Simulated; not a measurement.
# BiTeBr: relaxed-ion elastic tensor

All numbers below come from an electronic-structure code, DFT PBEsol, scalar-relativistic, plane waves, PAW. Plane waves to 420 eV; Γ-centred k mesh 6×6×4; fixed occupations. No spin polarisation.

Equilibrium structure at this level:
```yaml
crystal:
  lattice:
    - [4.26406, 0.00000, 0.00000]
    - [-2.13203, 3.69278, 0.00000]
    - [0.00000, 0.00000, 6.54491]
  atoms:
    - { symbol: Bi, position: [0.00000, 0.00000, 0.00604] }
    - { symbol: Te, position: [0.33333, 0.66667, 0.27162] }
    - { symbol: Br, position: [0.66667, 0.33333, 0.72233] }
```

Spin–orbit coupling is left out, which can shift energies with elements as heavy as these.

Problem. Give the relaxed-ion elastic constants (GPa, Voigt order xx yy zz yz xz xy, on the axes of the cell above).

Solution.
```
49.6 13.6  8.8 -4.2  0.0  0.0
13.6 49.6  8.8  4.2  0.0  0.0
 8.7  8.7 17.9  0.0  0.0  0.0
-4.2  4.2  0.0  8.1  0.0  0.0
 0.0  0.0  0.0  0.0  8.1 -4.2
 0.0  0.0  0.0  0.0 -4.2 18.0
```

Problem. Is the crystal stable against homogeneous strain?

Solution. Yes: the least eigenvalue of the tensor is 6.6 GPa.

Problem. And the moduli of a polycrystal (Hill averages)?

Solution. B = 18 GPa, G = 11 GPa, E = 27 GPa, ν = 0.24.

Whether BiTeBr exists in this form wasn't checked.

Cost: 1 run of about 6.9 core-minutes, on Intel Xeon Platinum 8488C (Sapphire Rapids) (shared hosts).